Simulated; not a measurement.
# Si2Mo, one cell by several methods

```
CELL_PARAMETERS angstrom
-1.60213 1.60213 3.90810
1.60213 -1.60213 3.90810
1.60213 1.60213 -3.90810
ATOMIC_POSITIONS crystal
Si 0.66457 0.66457 0.00000
Si 0.33543 0.33543 0.00000
Mo 0.00000 0.00000 0.00000
```

Atom numbers follow the list: Si1, Si2, Mo3.

The cell is the one relaxed in the Materials Project (mp-2592), not relaxed further here; entries there can be hypothetical.

Methods: DFT, r2SCAN, PAW with the program's default frozen-core files, scalar-relativistic; DFT, r2SCAN, all-electron PAW with datasets made for the crystal, scalar-relativistic; DFT, r2SCAN, all-electron LAPW, scalar-relativistic.

For PAW: a Γ-centred 14×14×14 k mesh, Fermi–Dirac smearing of 0.03 eV, cutoff 500 eV, no spin polarisation; the PAW files were made with PBE, and the program remakes their frozen cores for this functional. The crystal-made all-electron datasets (AE datasets) take a cutoff of 260 eV at this cell. LAPW targets a basis error of 1 meV/atom. The runs share mesh, smearing and spin set-up. Plane-wave (PAW) pressures include the program's estimate of the Pulay term.

Stress and pressure are positive in compression.

No spin–orbit coupling: at heavy atoms the gradients can be off by tens of per cent for that reason.

In a metal, gradients converge slowly with the k mesh: the values move by tens of per cent from one mesh to another, at times in sign, so only the comparison on one mesh counts.

Levels count from the Fermi level.

| quantity | PAW | AE datasets | LAPW |
| --- | --- | --- | --- |
| pressure (GPa) | -0.24 | -0.24 | -0.23 |
| stress xx (GPa) | -0.38 | -0.37 | -0.37 |
| stress zz (GPa) | 0.04 | 0.03 | 0.04 |
| force on Si1, z (eV/Å) | 0.019 | 0.020 | 0.020 |
| highest filled level at M (eV) | -0.583 | -0.586 | -0.587 |
| lowest empty level at M (eV) | 0.462 | 0.463 | 0.463 |
| highest filled level at X (eV) | -1.428 | -1.430 | -1.431 |
| lowest empty level at X (eV) | 2.557 | 2.557 | 2.557 |
| highest filled level at Γ (eV) | -2.824 | -2.824 | -2.824 |
| lowest empty level at Γ (eV) | 0.316 | 0.317 | 0.317 |
| field gradient Vzz at Si1 (10²¹ V/m²) | -1.22 | -1.25 | – |
| field gradient Vzz at Mo3 (10²¹ V/m²) | -6.87 | -6.84 | – |

PAW's pressure differs from the LAPW value by about 0.01 GPa or less.

Timing: 3 timed runs behind this (inputs of 3 atoms) took 61 to 95 s of wall time each, on one thread (processor not recorded). The program was a development build.
